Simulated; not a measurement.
## Stiffness of Ti from strained cells

```xyz
1
Lattice="-1.6258 1.6258 1.6258 1.6258 -1.6258 1.6258 1.6258 1.6258 -1.6258" Properties=species:S:1:pos:R:3 pbc="T T T"
Ti    0.0000    0.0000    0.0000
```

Structure from Materials Project entry mp-73 (possibly hypothetical), not relaxed further.

Method: DFT, r2SCAN, all-electron LAPW, scalar-relativistic.

The runs use a Γ-centred 18×18×18 k mesh, Fermi–Dirac smearing of 0.05 eV, basis error target 1 meV/atom, no spin polarisation.

The unstrained cell is at 0.10 GPa. Large strains and very small stresses are left out. Each strain is applied once, with fractional coordinates held (clamped ions), and σ below is the change of stress, positive in tension. One finite strain gives stress–strain coefficients at this pressure with an error of the order of the strain times third-order constants, a few per cent for each per cent of strain. In a metal the k mesh adds noise of tens of per cent to soft shears.

Question: Estimate the stiffness probed by this change, and the stress that it gives: z strained by +1 % at fixed volume.

Answer: σzz − σxx = -0.36 GPa and εzz − εxx = 0.0150, so C11 − C12 = (σzz − σxx)/(εzz − εxx) = -24 GPa. It is negative: the cell is unstable to this strain.

Question: Scaling the volume by 0.9800 and 1.0200 gives 2.43 GPa and -2.04 GPa. Combine this with the best C11 − C12 to estimate C11 and C12.

Answer: B = −ΔP/Δln V = 111.6 GPa = (C11 + 2 C12)/3; with C11 − C12 = -24.3 GPa, C11 = B + (2/3)(C11 − C12) = 95 GPa and C12 = B − (C11 − C12)/3 = 120 GPa.

Time and hardware: 4 timed runs behind this needed 7.8 to 18 s of wall time each, on one thread of Arm Neoverse V2. Launch command: `dft run input.yaml --threads 1 --pin off --max-ram 2048MiB --backend cpu --events-out ev --progress --plain --runs-dir out`. The hosts were shared with other jobs. The program was a development build.
